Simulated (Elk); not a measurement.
An input for Elk 11.2.3 (patched build) (MgTe):

File elk.in:

```
tasks
  2

xctype
  30

nxoapwlo
  1

rgkmax
  8.5

gmaxvr
  14.0

lmaxapw
  9

lmaxo
  8

nrmtscf
  1.5

nempty
  8

epspot
  1e-06

epsengy
  1e-05

maxscl
  120

stype
  3

swidth
  0.001837466

epsforce
  0.001

maxatpstp
  30

nxlo
  1

spincore
  .true.

tforce
  .true.

maxlatvstp
  8

sppath
  './'

avec
  0.00000000000 6.10759261228 6.10759261228
  6.10759261228 0.00000000000 6.10759261228
  6.10759261228 6.10759261228 0.00000000000

atoms
  2
  'Te.in'
  1
  0.2534990000 0.2219390000 0.2487030000   0.000 0.000 0.000
  'Mg.in'
  1
  -0.0108440000 0.0037790000 -0.0115950000   0.000 0.000 0.000

ngridk
  6 6 6
```

Contents of Te.in:

```
 'Te'                                       : spsymb
 'tellurium'                                : spname
  -52.0000                                  : spzn
   232600.5708                              : spmass
  0.277350E-06    2.4900    40.9670    600    : rminsp, rmt, rmaxsp, nrmt
  17                                        : nstsp
   1   0   1   2.00000  T                   : nsp, lsp, ksp, occsp, spcore
   2   0   1   2.00000  T
   2   1   1   2.00000  T
   2   1   2   4.00000  T
   3   0   1   2.00000  T
   3   1   1   2.00000  T
   3   1   2   4.00000  T
   3   2   2   4.00000  T
   3   2   3   6.00000  T
   4   0   1   2.00000  T
   4   1   1   2.00000  T
   4   1   2   4.00000  T
   4   2   2   4.00000  F
   4   2   3   6.00000  F
   5   0   1   2.00000  F
   5   1   1   2.00000  F
   5   1   2   2.00000  F
   1                                        : apword
    0.1500   0  F                           : apwe0, apwdm, apwve
   0                                        : nlx
   5                                        : nlorb
   0   2                                    : lorbl, lorbord
    0.1500   0  F                           : lorbe0, lorbdm, lorbve
    0.1500   1  F
   1   2                                    : lorbl, lorbord
    0.1500   0  F                           : lorbe0, lorbdm, lorbve
    0.1500   1  F
   2   2                                    : lorbl, lorbord
    0.1500   0  F                           : lorbe0, lorbdm, lorbve
    0.1500   1  F
   2   2                                    : lorbl, lorbord
    0.1500   0  F                           : lorbe0, lorbdm, lorbve
   -1.5022   0  T
   0   2                                    : lorbl, lorbord
    0.1500   0  F                           : lorbe0, lorbdm, lorbve
   -0.5594   0  T
```

Contents of Mg.in:

```
 'Mg'                                       : spsymb
 'magnesium'                                : spname
  -12.0000                                  : spzn
   44305.30466                              : spmass
  0.577350E-06    2.1100    43.7580    400    : rminsp, rmt, rmaxsp, nrmt
   5                                        : nstsp
   1   0   1   2.00000  T                   : nsp, lsp, ksp, occsp, spcore
   2   0   1   2.00000  F
   2   1   1   2.00000  F
   2   1   2   4.00000  F
   3   0   1   2.00000  F
   1                                        : apword
    0.1500   0  F                           : apwe0, apwdm, apwve
   0                                        : nlx
  5    : nlorb
   0   2                                    : lorbl, lorbord
    0.1500   0  F                           : lorbe0, lorbdm, lorbve
    0.1500   1  F
   1   2                                    : lorbl, lorbord
    0.1500   0  F                           : lorbe0, lorbdm, lorbve
    0.1500   1  F
   0   2                                    : lorbl, lorbord
    0.1500   0  F                           : lorbe0, lorbdm, lorbve
   -2.9139   0  T
   1   2                                    : lorbl, lorbord
    0.1500   0  F                           : lorbe0, lorbdm, lorbve
   -1.7134   0  T
   2   2
    0.3000   0  F
    0.3000   1  F
```

Potentials or basis: LAPW.

Command:

```console
$ OMP_NUM_THREADS=4 elk
```

Q: Does this run start?

A: The run stopped without a result. It printed:

Output:

```text
┌─────────────────────────────────┐
│ Elk code version 11.2.3 started │
└─────────────────────────────────┘

Warning(readinput): nxoapwlo beside nxlo (a quality's, too) :  1 1
 they can be nearly the same functions, and loops lose the density: leave one out then

Info(readinput): the functional depends on the density's gradient
 twice the muffin-tin radial points are taken where nrmtscf is not given

┌──────────────────┐
│ Current task : 2 │
└──────────────────┘

Error(init0): requested spin-polarised run with spin-unpolarised
 exchange-correlation functional
```

Timing: the AM05 relaxation behind this (2 atoms in its input) lasted 0.01 s of wall time on 4 threads of Arm Neoverse V1. The host was shared, so the time is rough.
